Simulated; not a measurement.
A crystal relaxed with r2SCAN in a plane-wave code has space group I4/mmm (No. 139) and a = 4.052 Å, c = 13.788 Å.

| atom | site | x | y | z |
| --- | --- | --- | --- | --- |
| Xx | 4e | 0.5000 | 0.5000 | 0.1487 |
| Mg | 2a | 0.0000 | 0.0000 | 0.0000 |
| F | 4c | 0.5000 | 0.0000 | 0.0000 |
| F | 4e | 0.5000 | 0.5000 | 0.3554 |

r2SCAN gives an indirect gap of 7.31 eV, from X to Γ; the least direct gap is 7.46 eV at Γ. With HSE06 the valence top lies at X and the conduction bottom at Γ, 8.61 eV higher; the smallest vertical gap, at Γ, is 8.75 eV. Meshes: r2SCAN 8×8×8, HSE06 6×6×6.

Question: Which element is Xx?
A. Cs
B. K
C. H
D. Rb

Answer: D. Xx is Rb: Rb₂MgF₄ (I4/mmm) from a database of computed structures. Around Rb lie 9 F at 2.85–2.88 Å; around Mg lie 6 F at 1.99–2.03 Å; around F lie 2 Mg at 2.03 Å and 4 Rb at 2.88 Å; around F lie 1 Mg at 1.99 Å and 5 Rb at 2.85–2.87 Å.

No spin polarisation and no zero-point or thermal motion.

Spin-orbit coupling is left out.

Timing: 6 timed runs behind this (inputs of 7 atoms) took 5.3 s to 3.3 min of wall time each (median 35 s), on 4 threads of Arm Neoverse V2. Of these: r2SCAN single point, 8.5 s; HSE06 single point, 3.3 min. Each time covers all that its run computed. The hosts were shared, and the program was a development build.
